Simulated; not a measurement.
CaCuO2: levels along high-symmetry lines

```yaml
crystal:
  lattice:
    - [3.89700, 0.00000, 0.00000]
    - [0.00000, 3.89700, 0.00000]
    - [0.00000, 0.00000, 3.21100]
  atoms:
    - { symbol: Ca, position: [0.50000, 0.50000, 0.50000] }
    - { symbol: Cu, position: [0.00000, 0.00000, 0.00000] }
    - { symbol: O, position: [0.00000, 0.50000, 0.00000] }
    - { symbol: O, position: [0.50000, 0.00000, 0.00000] }
```

Atoms are numbered in the order listed.

The cell is COD entry 1525980, which may be a prediction rather than a measurement; nothing was relaxed.

Theory: DFT, PBE, all-electron LAPW, scalar-relativistic.

Sampling and basis: a Γ-centred 9×9×10 k mesh, Fermi–Dirac smearing of 0.08 eV, basis error target 0.5 meV/atom, no spin polarisation.

Points in fractions of the reciprocal vectors of this cell: Γ (0, 0, 0), X (0, 0.5, 0), M (0.5, 0.5, 0), Z (0, 0, 0.5), R (0, 0.5, 0.5), A (0.5, 0.5, 0.5). The path joins them by straight lines in the order Γ–X–M–Γ–Z–R–A–Z–X; legs that retrace an earlier one aren't tabulated. Energies are in eV from the Fermi level.

(1) Metal or insulator at this level of theory?

(2) Tabulate bands 23 to 30, counted from the lowest band of the run, along the path.

Results:

(1) No gap opens: metallic or semimetallic.

(2) 
```csv
k (1/Å),point,band 23,band 24,band 25,band 26,band 27,band 28,band 29,band 30
0.00,Γ,-2.08,-1.82,-1.33,-1.33,-1.24,1.71,4.23,5.73
0.20,,-2.03,-1.92,-1.21,-1.19,-1.12,2.07,4.46,5.79
0.40,,-2.28,-1.95,-0.98,-0.97,-0.82,2.92,4.98,5.89
0.60,,-2.27,-2.05,-0.83,-0.80,-0.53,3.87,5.36,5.87
0.81,X,-2.27,-2.10,-0.78,-0.73,-0.42,4.41,5.29,5.91
1.01,,-2.46,-1.64,-0.79,-0.45,-0.15,4.58,5.31,6.04
1.21,,-1.77,-1.14,-0.92,-0.53,0.98,5.01,5.37,6.40
1.41,,-1.29,-1.02,-0.77,-0.60,1.85,5.43,5.54,7.08
1.61,M,-1.19,-0.98,-0.63,-0.63,2.16,5.45,5.79,7.65
1.90,,-1.26,-1.17,-0.80,-0.68,1.61,5.05,5.57,6.65
2.18,,-1.61,-1.43,-1.21,-0.84,0.47,3.62,5.43,5.98
2.47,,-1.91,-1.69,-1.52,-1.08,-0.67,2.34,4.66,5.88
2.75,Γ,-2.08,-1.82,-1.33,-1.33,-1.24,1.71,4.23,5.73
3.00,,-2.16,-1.82,-1.53,-1.39,-1.39,2.10,4.62,6.08
3.24,,-2.18,-2.09,-1.80,-1.50,-1.50,2.98,5.66,6.34
3.49,,-2.49,-1.94,-1.80,-1.60,-1.60,4.09,6.47,6.79
3.73,Z,-2.52,-1.87,-1.80,-1.63,-1.63,4.92,6.48,6.52
3.93,,-2.24,-2.18,-1.86,-1.51,-1.05,4.84,6.38,6.73
4.13,,-2.36,-1.86,-1.68,-1.29,-0.53,4.61,6.09,6.95
4.34,,-2.26,-1.86,-1.27,-1.12,-0.25,4.30,5.85,6.68
4.54,R,-2.19,-1.87,-1.11,-1.06,-0.17,4.14,5.77,6.54
4.74,,-1.95,-1.66,-1.08,-1.03,0.26,3.48,6.47,6.50
4.94,,-1.51,-1.41,-1.00,-0.94,1.16,2.49,6.30,7.00
5.14,,-1.14,-0.93,-0.91,-0.81,1.66,1.91,6.13,6.33
5.34,A,-0.87,-0.87,-0.85,-0.63,1.30,2.20,6.05,6.05
5.63,,-1.30,-1.03,-1.03,-0.95,1.68,1.98,6.26,6.51
5.91,,-1.83,-1.60,-1.45,-1.18,0.57,3.38,6.74,6.76
6.20,,-2.21,-2.05,-1.89,-1.40,-0.66,4.64,6.36,6.89
6.48,Z,-2.52,-1.87,-1.80,-1.63,-1.63,4.92,6.48,6.52
6.80,,-2.23,-2.10,-1.90,-1.47,-1.07,4.20,6.34,6.85
7.12,,-2.40,-2.01,-1.36,-1.16,-0.75,3.84,6.01,6.06
7.43,,-2.31,-2.09,-0.86,-0.80,-0.67,4.15,5.50,5.94
7.75,X,-2.27,-2.10,-0.78,-0.73,-0.42,4.41,5.29,5.91
```

The run behind this (4 atoms in its input) took 54 s on one thread (processor not recorded). The program was a development build.
